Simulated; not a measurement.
Pt: from pressures at one cell to lattice constants

```cif
data_structure
_symmetry_space_group_name_H-M 'Fm-3m'
_symmetry_Int_Tables_number 225
_cell_length_a 3.9158
_cell_length_b 3.9158
_cell_length_c 3.9158
_cell_angle_alpha 90.000
_cell_angle_beta 90.000
_cell_angle_gamma 90.000
_cell_volume 60.04
loop_
_atom_site_label
_atom_site_type_symbol
_atom_site_symmetry_multiplicity
_atom_site_Wyckoff_symbol
_atom_site_fract_x
_atom_site_fract_y
_atom_site_fract_z
_atom_site_occupancy
Pt1 Pt 4 a 0.00000 0.00000 0.00000 1
```

The runs use the primitive cell with vectors (0.000, 1.958, 1.958), (1.958, 0.000, 1.958), (1.958, 1.958, 0.000) Å, to which the k mesh refers.

The cell comes from COD entry 9012957, which wasn't checked; take it as a given geometry. It is an old determination, and later ones may differ.

Spin–orbit coupling is left out, though it moves levels of the heavy atoms by tenths of an eV or more.

All-electron LAPW, scalar-relativistic.

Sampling and basis: a Γ-centred 18×18×18 k mesh, Fermi–Dirac smearing of 0.03 eV, basis error target 0.25 meV/atom, no spin polarisation.

With PBE, a Birch–Murnaghan fit over five volumes gives V0 = 15.64 Å³/atom, B0 = 248.4 GPa and B0′ = 5.39. At the listed cell (15.01 Å³/atom) the functionals give these pressures:

| functional | P (GPa) |
| --- | --- |
| PBE | 11.38 |
| LDA | -5.01 |
| PBEsol | 0.42 |
| r²SCAN | 5.37 |

Q: Taking the stiffness at this cell, B = B0 + B0′P = 309.7 GPa, to hold for all functionals, estimate each one's zero-pressure volume for this shape.

A: Murnaghan's form from the cell, V0 = V (1 − B0′P/B)^(−1/B0′), gives LDA 14.78, PBEsol 15.03, r²SCAN 15.29 Å³/atom, against 15.64 for PBE; in length, LDA -1.9 %, PBEsol -1.3 %, r²SCAN -0.8 % from PBE. Each functional's own stiffness differs, by 20 to 30 % at times, and the shifts of volume are uncertain by as much.

Q: A second PBEsol run at V/V(cell) = 0.96 gives 13.61 GPa. Use both PBEsol points to improve its estimate.

A: The mean modulus over that step is −ΔP/Δln V = 323 GPa. A Murnaghan curve with the same B0′ through both points has B0 = 287 GPa and V0 = 15.03 Å³/atom, which confirms the first estimate of 15.03.

Q: A second r²SCAN run at V/V(cell) = 0.96 gives 19.02 GPa. Use both r²SCAN points to improve its estimate.

A: The mean modulus over that step is −ΔP/Δln V = 334 GPa. A Murnaghan curve with the same B0′ through both points has B0 = 270 GPa and V0 = 15.30 Å³/atom, which confirms the first estimate of 15.29.

Time and hardware: 10 timed runs behind this took 15 to 41 s of wall time each (median 29 s), on one thread of Arm Neoverse V1 (where recorded). Launch command: `dft run input.yaml --threads 1 --pin off --max-ram 2048MiB --backend cpu --events-out ev --progress --plain --runs-dir out`. Some hosts were shared with other jobs. The program was a development build.
